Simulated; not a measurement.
The guess for MgO2 was made by a generator: random cell by space group and Wyckoff sites (P4/nmm, No. 129). The dimensions are guesses.

```cif
data_structure
_symmetry_space_group_name_H-M 'P4/nmm:1'
_symmetry_Int_Tables_number 129
_cell_length_a 3.4071
_cell_length_b 3.4071
_cell_length_c 6.6363
_cell_angle_alpha 90.000
_cell_angle_beta 90.000
_cell_angle_gamma 90.000
_cell_volume 77.03
loop_
_atom_site_label
_atom_site_type_symbol
_atom_site_symmetry_multiplicity
_atom_site_Wyckoff_symbol
_atom_site_fract_x
_atom_site_fract_y
_atom_site_fract_z
_atom_site_occupancy
Mg1 Mg 2 c 0.50000 0.00000 0.09546 1
O1 O 4 f 0.00000 0.00000 0.37839 1
```

Method: DFT PBE, scalar-relativistic, plane waves, PAW. Cutoff 420 eV, Gaussian smearing, Γ-centred meshes. Cell and atoms relax first on a coarse mesh and then on a converged one. In between, the cell is made exact in the group found at 0.06 Å. The steps can't lower the symmetry of their start. No spin polarisation in the relaxation; trial moments died out in a coarse test.

A guess keeps its type if space group and coordination stay and the shape of the cell changes little (axis ratios within about 15 %, angles within 6°); the volume may change.

Question: Does it keep its structure type, or change into something else?

Answer: It doesn't keep its type. The symmetry stays P4/nmm (No. 129). The volume per atom grows by 5.9 %, from 12.8 to 13.6 Å³. The shortest distance goes from 1.61 Å (O–O) to 1.56 Å (O–O). The ratio c/a of the conventional cell changes by a factor of 0.63. Counting neighbours within 15 % of an atom's shortest distance, the start has Mg 8, O 1 and the end Mg 8, O 1. In detail, at the end around Mg lie 4 O at 2.09 Å and 4 O at 2.28 Å; O has 1 O at 1.56 Å, 2 Mg at 2.09 Å and 2 Mg at 2.28 Å.

```cif
data_structure
_symmetry_space_group_name_H-M 'P4/nmm:1'
_symmetry_Int_Tables_number 129
_cell_length_a 4.0572
_cell_length_b 4.0572
_cell_length_c 4.9547
_cell_angle_alpha 90.000
_cell_angle_beta 90.000
_cell_angle_gamma 90.000
_cell_volume 81.56
loop_
_atom_site_label
_atom_site_type_symbol
_atom_site_symmetry_multiplicity
_atom_site_Wyckoff_symbol
_atom_site_fract_x
_atom_site_fract_y
_atom_site_fract_z
_atom_site_occupancy
Mg1 Mg 2 c 0.50000 0.00000 0.44766 1
O1 O 4 f 0.00000 0.00000 0.34255 1
```

The last run used an 8×8×6 mesh (in the run's order of axes) for its 6-atom cell and Gaussian smearing of 0.02 eV. Weakly bound directions are ill-defined at this level, which has no dispersion term. A structure relaxed within its symmetry needn't be a true minimum. Another cell of MgO2 relaxed alike, in Pa-3 (a Materials Project cell), lies 0.33 eV/atom lower, so this cell isn't the stable form at this level.

Wall-clock times, where recorded: PBE single point (2 runs, 6 atoms), 8.7 to 41 s each; PBE cell relaxation (3 runs, 6 to 12 atoms), 67 s to 4.8 min each. They ran on one thread of Intel Xeon at 2.5 GHz (Skylake/Cascade Lake). Launch command: `dft run input.yaml --threads 1 --pin off --max-ram 2560MiB --backend cpu --events-out ev --progress --plain --runs-dir out`. Each time covers all that its run computed. The hosts were shared, so the times are rough. The program was a development build.
